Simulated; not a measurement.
# LuN (Fm-3m) in the unnamed code: convergence with wavefunction cutoff

Aim: find how far wavefunction cutoff must go before the results for LuN settle, at PBE. This setting moves, with any that are tied to it; all else stays.

All numbers are computed with the unnamed code; they aren't measurements. Logs are shortened: lines on timing, memory, paths and dates and some standing lists are left out, and cuts for length are marked.

**1. The structure**

The structure is cubic, space group Fm-3m (No. 225). The conventional cell has a = 4.766 Å, b = 4.766 Å, c = 4.766 Å, α = 90.00°, β = 90.00°, γ = 90.00°. Lu (site symmetry m-3m) is surrounded by 6 N at 2.38 Å. N (site symmetry m-3m) has 6 Lu at 2.38 Å as nearest neighbours.

**2. With wavefunction cutoff 400 eV**

input.yaml

```yaml
crystal:
  lattice:
    - [0.0, 2.383, 2.383]
    - [2.383, 0.0, 2.383]
    - [2.383, 2.383, 0.0]
  atoms:
    - { symbol: Lu, position: [0.0, 0.0, 0.0] }
    - { symbol: "N", position: [0.5, 0.5, 0.5] }
hamiltonian:
  xc: pbe
  pseudopotentials: { kind: paw, source: jth }
kpoints:
  mp_grid: { grid: [8, 8, 8] }
scf:
  occupations: { method: gaussian, width: 0.1 }
output:
  forces: true
  stress: true
  eigenvalues: true
basis:
  ecutwfc: "400 eV"
```

Potentials or basis: JTH PAW.

On the command line:

```console
$ dft run input.yaml --threads 2 --pin off --max-ram 5632MiB --backend cpu --events-out ev --progress --plain --runs-dir out
```

Wall time 1.6 s (2 threads of Intel Xeon Platinum 8488C (Sapphire Rapids), shared host); peak memory 0.31 GiB.

What came out:

```yaml
Free_energy: -15082.8063 eV
Pressure: 2.5 GPa
Band_gap_on_the_k_mesh: none (metal or under the smearing width)
```

**3. With wavefunction cutoff 500 eV**

input.yaml: that of step 2 with these lines changed.

```diff
@@ -20,2 +20,2 @@
 basis:
-  ecutwfc: "400 eV"
+  ecutwfc: "500 eV"
```

Potentials or basis: JTH PAW.

On the command line:

```console
$ dft run input.yaml --threads 2 --pin off --max-ram 5632MiB --backend cpu --events-out ev --progress --plain --runs-dir out
```

Run time: 0.6 s. Hardware: 2 threads of Intel Xeon Platinum 8488C (Sapphire Rapids), shared host; peak memory 0.34 GiB.

What came out:

| Quantity | Value |
| --- | --- |
| Free energy | -15083.4666 eV |
| Pressure | 2.8 GPa |
| Band gap on the k mesh | none (metal or under the smearing width) |

**4. With wavefunction cutoff 600 eV**

input.yaml: that of step 3 with these lines changed.

```diff
@@ -20,2 +20,2 @@
 basis:
-  ecutwfc: "500 eV"
+  ecutwfc: "600 eV"
```

On the command line:

```console
$ dft run input.yaml --threads 2 --pin off --max-ram 5632MiB --backend cpu --events-out ev --progress --plain --runs-dir out
```

Run time: 0.79 s. Hardware: 2 threads of Intel Xeon Platinum 8488C (Sapphire Rapids), shared host; peak memory 0.34 GiB.

What came out:

```yaml
Free_energy: -15083.6489 eV
Pressure: 2.8 GPa
Band_gap_on_the_k_mesh: none (metal or under the smearing width)
```

**5. With wavefunction cutoff 700 eV**

input.yaml: that of step 4 with these lines changed.

```diff
@@ -20,2 +20,2 @@
 basis:
-  ecutwfc: "600 eV"
+  ecutwfc: "700 eV"
```

On the command line:

```console
$ dft run input.yaml --threads 2 --pin off --max-ram 5632MiB --backend cpu --events-out ev --progress --plain --runs-dir out
```

Run time: 0.84 s. Hardware: 2 threads of Intel Xeon Platinum 8488C (Sapphire Rapids), shared host; peak memory 0.35 GiB.

What came out:

```
Free energy            : -15083.6927 eV
Pressure               : 2.6 GPa
Band gap on the k mesh : none (metal or under the smearing width)
```

**6. With wavefunction cutoff 850 eV**

input.yaml: that of step 5 with these lines changed.

```diff
@@ -20,2 +20,2 @@
 basis:
-  ecutwfc: "700 eV"
+  ecutwfc: "850 eV"
```

Potentials or basis: JTH PAW.

On the command line:

```console
$ dft run input.yaml --threads 2 --pin off --max-ram 5632MiB --backend cpu --events-out ev --progress --plain --runs-dir out
```

Run time: 1.2 s. Hardware: 2 threads of Intel Xeon Platinum 8488C (Sapphire Rapids), shared host; peak memory 0.38 GiB.

It converged, with:

```yaml
Free_energy: -15083.6983 eV
Pressure: 2.6 GPa
Band_gap_on_the_k_mesh: none (metal or under the smearing width)
```

**7. With wavefunction cutoff 1000 eV**

input.yaml: that of step 6 with these lines changed.

```diff
@@ -20,2 +20,2 @@
 basis:
-  ecutwfc: "850 eV"
+  ecutwfc: "1000 eV"
```

On the command line:

```console
$ dft run input.yaml --threads 2 --pin off --max-ram 5632MiB --backend cpu --events-out ev --progress --plain --runs-dir out
```

Wall time 1.5 s (2 threads of Intel Xeon Platinum 8488C (Sapphire Rapids), shared host); peak memory 0.37 GiB.

The run converged. Its results:

```
Free energy            : -15083.7082 eV
Pressure               : 2.5 GPa
Band gap on the k mesh : none (metal or under the smearing width)
```

**8. With wavefunction cutoff 1200 eV**

input.yaml: that of step 7 with these lines changed.

```diff
@@ -20,2 +20,2 @@
 basis:
-  ecutwfc: "1000 eV"
+  ecutwfc: "1200 eV"
```

On the command line:

```console
$ dft run input.yaml --threads 2 --pin off --max-ram 5632MiB --backend cpu --events-out ev --progress --plain --runs-dir out
```

It took 2.5 s on 2 threads of Intel Xeon Platinum 8488C (Sapphire Rapids), shared host; peak memory 0.43 GiB.

It converged, with:

```yaml
Free_energy: -15083.7156 eV
Pressure: 2.5 GPa
Band_gap_on_the_k_mesh: none (metal or under the smearing width)
```

**9. With wavefunction cutoff 1400 eV**

input.yaml: that of step 8 with these lines changed.

```diff
@@ -20,2 +20,2 @@
 basis:
-  ecutwfc: "1200 eV"
+  ecutwfc: "1400 eV"
```

Potentials or basis: JTH PAW.

On the command line:

```console
$ dft run input.yaml --threads 2 --pin off --max-ram 5632MiB --backend cpu --events-out ev --progress --plain --runs-dir out
```

Wall time 2.8 s (2 threads of Intel Xeon Platinum 8488C (Sapphire Rapids), shared host); peak memory 0.48 GiB.

Results (log left out):

```yaml
Free_energy: -15083.7182 eV
Pressure: 2.5 GPa
Band_gap_on_the_k_mesh: none (metal or under the smearing width)
```

**10. With wavefunction cutoff 1700 eV**

input.yaml: that of step 9 with these lines changed.

```diff
@@ -20,2 +20,2 @@
 basis:
-  ecutwfc: "1400 eV"
+  ecutwfc: "1700 eV"
```

Potentials or basis: JTH PAW.

On the command line:

```console
$ dft run input.yaml --threads 2 --pin off --max-ram 5632MiB --backend cpu --events-out ev --progress --plain --runs-dir out
```

Standard output:

```text
Warning: the checks of this Lu dataset prove no rule for summing its radial tables, as where they were carried onto another mesh than they were made on, and Gregory's rule is taken, under which a leading mesh point left out moves its sums only by what lay on the interval it spanned. That does not make them correct, and they differ from Quantum ESPRESSO's on this file; a re-export a fraction of a mesh step off can move them. hamiltonian.pseudopotentials.radial_quadrature: simpson_from_first_knot sums it by `pw.x`'s rule; on a PAW file no value gives `pw.x`'s numbers. What more to know: hamiltonian.pseudopotentials.radial_quadrature, in the input reference
Warning: the checks of this N dataset prove no rule for summing its radial tables, as where they were carried onto another mesh than they were made on, and Gregory's rule is taken, under which a leading mesh point left out moves its sums only by what lay on the interval it spanned. That does not make them correct, and they differ from Quantum ESPRESSO's on this file; a re-export a fraction of a mesh step off can move them. hamiltonian.pseudopotentials.radial_quadrature: simpson_from_first_knot sums it by `pw.x`'s rule; on a PAW file no value gives `pw.x`'s numbers. What more to know: hamiltonian.pseudopotentials.radial_quadrature, in the input reference
Warning: RAYON_NUM_THREADS=2 ignored (pool sized by the plan → 2); use --threads N
Engine: dft, x86_64-unknown-linux-gnu
Pseudopotentials: kind: paw
Pseudopotential: Lu, paw, valence charge 25, recommended cutoff 1290 eV (normal), Lu.paw
Pseudopotential: N, paw, valence charge 5, recommended cutoff 1320 eV (normal), N.paw
Functional definition: PBE
  parameter kappa = 0.804
  parameter beta = 0.06672455060314922
  exchange = pbe_x(kappa = kappa, mu = beta*pi^2/3)
  correlation = pbe_c(beta = beta)
Crystal: 2 atoms, lattice volume = 27.065 Å³
Basis set: ecut = 1700 eV, 4285 PW (Γ), exchange–correlation on 96×96×96 points (8 copies of the dense FFT grid, shifted against one another)
Bands: 19, of which v1, the nominal top of the filled ones, is band 15 counted from 1 (14 counted from 0)
Symmetry: 48 space group operations
Space group: Fm-3m (ITA 225), of the structure as read, at distance tolerance 3.0e-5 Å
k-points: 29 of 512
Non-local potential: Lu, projectors of the file, l = 0: 2, l = 1: 2, l = 2: 2, l = 3: 2
Non-local potential: N, projectors of the file, l = 0: 2, l = 1: 2
PAW form: soft (Blöchl's): semilocal exchange-correlation on the pseudo side does not see the compensation charge
PAW one-centre angular grid: Lu, 590 points (default); XC on 64 Gauss nodes
PAW one-centre angular grid: N, 110 points (default); XC on 64 Gauss nodes
Initial density: superposition of atomic densities (chi_scale 0.1, normalization cell, long waves kept (reshape's long-wave potential 0.00 eV rms))
Initial wavefunctions: pseudopotential atomic-orbital guess
Functional: x = pbe(κ = 0.804, μ = 0.2195149727645171), c = pbe(β = 0.06672455060314922)
SCF iter   1: F=—  HF=-15083.329600 eV  |F-HF|=—  |Δ(HF+E_count)|=         —  Δρ=5.26e-2  dr2=5.16e-1  ethr=3.10e-3  ⟨swp⟩=8.2  Hψ=3636  notcnv=0
preconditioner: auto → none  [insulator: Δε(μ)=0.168 eV  Ē_g=13.919 eV  σ=0.100 eV  W_gap=0.77  n_scr=14 (ndim 8)  ℏωp=37.8 eV  f_vac=0.000  D(μ)=0.07/eV (n_scr^D=0)  ε∞_Penn≈8.4]
SCF iter   2: F=—  HF=-15083.618088 eV  |F-HF|=—  |Δ(HF+E_count)|=   2.88e-1  Δρ=4.00e-2  dr2=3.58e-1  ethr=1.72e-3  ⟨swp⟩=3.9  Hψ=1539  notcnv=0
SCF iter   3: F=—  HF=-15083.689944 eV  |F-HF|=—  |Δ(HF+E_count)|=   7.19e-2  Δρ=2.30e-2  dr2=1.62e-1  ethr=1.19e-3  ⟨swp⟩=3.1  Hψ=1327  notcnv=0
SCF iter   4: F=—  HF=-15083.720546 eV  |F-HF|=—  |Δ(HF+E_count)|=   3.06e-2  Δρ=3.14e-3  dr2=1.45e-3  ethr=5.42e-4  ⟨swp⟩=3.8  Hψ=1326  notcnv=0
SCF iter   5: F=—  HF=-15083.718660 eV  |F-HF|=—  |Δ(HF+E_count)|=   1.89e-3  Δρ=8.17e-4  dr2=7.73e-5  ethr=4.85e-6  ⟨swp⟩=2.0  Hψ=999  notcnv=0
SCF iter   6: F=—  HF=-15083.718666 eV  |F-HF|=—  |Δ(HF+E_count)|=   5.60e-6  Δρ=2.17e-4  dr2=4.66e-6  ethr=2.58e-7  ⟨swp⟩=2.8  Hψ=1085  notcnv=0
SCF iter   7: F=-15083.718666 eV  HF=-15083.718666 eV  |F-HF|=7.07e-9  |Δ(HF+E_count)|=   5.10e-7  Δρ=1.80e-5  dr2=2.23e-8  ethr=3.33e-10  ⟨swp⟩=6.1  Hψ=3337  notcnv=0
SCF 1 converged in 7 iterations: F = -15083.718666 eV  dr2 = 2.23e-8
SCF converged after 7 iterations
Free energy (F): -15083.718666 eV
Harris-Foulkes:  -15083.718666 eV  (|F-HF|=7.07e-9)
Internal energy: -15083.718567 eV  (E = F + TS)
E sigma→0 (E₀):  -15083.718617 eV
Entropy (-TS):   -0.000099 eV (-0.049 meV/atom)
Fermi energy:    19.662154 eV
--- Per-component energies (eV) ---
  E_band       = 240.181608
  E_kinetic    = 548.092566
  E_local      = -3693.940038  (includes V_loc(G=0)·N_el)
  E_nonlocal   = -1948.524957
  E_hartree    = 1615.844537
  E_xc         = -226.632699
  E_vxc        = -286.265194  (∫ρ·V_xc dr)
  E_paw        = -6464.983303  (= ΣΔE_a)
  E_vpaw       = 2389.131551  (= ΣTr[D̂ρ^β])
  E_aug_tail   = 0.000051  (compensation charges beyond the density's cutoff)
  E_ewald      = -4913.574726
  E_smearing   = -0.000099  (= −TS)
  E_closure    = 0.000000  (closes the sum)
  Σ components = -15083.718666   (vs F -15083.718666, Δ=0.00e0)
--- Forces (eV/Å), atoms counted from 1 ---
  atom   1  Lu    -0.00000000     0.00000000    -0.00000000
  atom   2  N      0.00000000    -0.00000000    -0.00000000
  max |Σ_I F_I| component: 1.90e-29 eV/Å
--- Stress (GPa, compression-positive) ---
        2.520185      -0.000000       0.000000
       -0.000000       2.520185       0.000000
       -0.000000       0.000000       2.520185
  P = ⅓ Tr σ = 2.5202 GPa (25.202 kbar)
--- Band table (eV; the first three rows and the last of 29) ---
  k-point 0: bands = ["-35.0372", "-5.4766", "-5.4766", "-5.4766", "5.5624", "16.0517", "16.0517", "16.0517", "16.2294", "16.4019", "16.4019", "16.4019", "19.8027", "19.8027", "19.8027", "22.7990", "22.7990", "22.7990", "22.9156"]
  k-point 1: bands = ["-35.0305", "-5.6092", "-5.4873", "-5.4873", "5.8391", "15.9865", "16.0664", "16.0664", "16.2385", "16.3840", "16.3840", "16.4025", "18.6769", "19.1808", "19.1808", "22.9283", "23.2561", "23.2561", "24.0050"]
  k-point 2: bands = ["-35.0144", "-5.9121", "-5.5129", "-5.5129", "6.5276", "15.6684", "16.1188", "16.1188", "16.2621", "16.3461", "16.3461", "16.4040", "17.1267", "18.1028", "18.1028", "23.4197", "24.3822", "24.3822", "25.7016"]
  k-point 28: bands = ["-34.9764", "-5.9435", "-5.9435", "-5.7750", "6.9006", "15.9425", "16.2400", "16.2400", "16.3377", "16.3377", "16.3581", "16.3922", "17.2107", "17.2469", "17.2469", "23.9145", "23.9145", "27.6959", "28.3489"]
```

Wall time 2.1 s (2 threads of Intel Xeon Platinum 8488C (Sapphire Rapids), shared host); peak memory 0.51 GiB.

What came out:

* Free energy: -15083.7187 eV
* Pressure: 2.5 GPa
* Band gap on the k mesh: none (metal or under the smearing width)

**11. Result**

```
wavefunction cutoff  energy less the tightest run, at zero smearing (meV/atom)  pressure (GPa)  SCF cycles  CPU time (s)  peak memory (GiB)
             400 eV                                                     456.22            2.55           8           1.9               0.31
             500 eV                                                     126.01            2.81           7             1               0.34
             600 eV                                                      34.87            2.83           7           1.4               0.34
             700 eV                                                      12.98            2.62           7           1.5               0.35
             850 eV                                                      10.16            2.59           7           2.2               0.38
            1000 eV                                                       5.26            2.53           7           2.7               0.37
            1200 eV                                                       1.54            2.52           7           3.7               0.43
            1400 eV                                                       0.24            2.52           7           4.3               0.48
            1700 eV                                                       0.00            2.52           7             4               0.51
```

Against the tightest run, the energy stays within 1 meV/atom from 1400 eV on; the pressure stays within 0.1 GPa from 850 eV on. The tightest run that finished is the yardstick and may itself not be fully converged.
